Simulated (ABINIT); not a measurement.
# SbAs in ABINIT: the effect of potentials

The system is SbAs.

```
Sb As
1.0
     2.03271    1.17359    3.71659
    -2.03271    1.17359    3.71659
     0.00000   -2.34718    3.71659
Sb As
1 1
Direct
  0.77090 0.77090 0.77090
  0.22910 0.22910 0.22910
```

The cell is a database's computed one.

Alike in all runs:

- Program: ABINIT 10.8.3 (patched build)
- Task: band structure
- Functional: r2SCAN
- k mesh: 5 × 5 × 5
- Occupations: fermi-dirac, width 0.05 eV
- Spin: no spin polarisation

Question: One run gave: pressure -0.9 GPa; largest force 0.24 eV/Å. Which potentials did it use?
A. PseudoDojo NC SR PBE v0.4.1 standard
B. Unnamed-code PAW PBE default generated set, frozen core
C. JTH PAW PBE v2.0
D. SG15 NC PBE v1.2
E. unnamed-code NC r2SCAN

Answer: A.

```tsv
potentials	cutoff	pressure (GPa)	largest force (eV/Å)
Unnamed-code PAW PBE default generated set, frozen core	490 eV	-0.4	0.18
JTH PAW PBE v2.0	517 eV	-0.5	0.17
unnamed-code NC r2SCAN	1469 eV	-0.4	0.18
SG15 NC PBE v1.2	980 eV	-0.6	0.20
PseudoDojo NC SR PBE v0.4.1 standard	1361 eV	-0.9	0.24
```

Caveats: all runs use coarse meshes; the PAW data sets were made with another functional, which shifts forces and pressure a little (some runs); the potentials were made for another functional, which shifts forces and pressure (some runs); the atomic spheres overlap (some runs); a meta-GGA on potentials with a model core is unreliable (some runs).

The runs don't all hold the same shells in valence.

Time and hardware: 5 timed runs behind this (r2SCAN band structure; inputs of 2 atoms) needed 38 s to 18 min of wall time each (median 59 s), on 4 MPI ranks of Arm Neoverse V2. Launch command: `mpirun --bind-to none -np 4 abinit run.abi > log 2>&1`. The hosts were shared, so the times are rough.
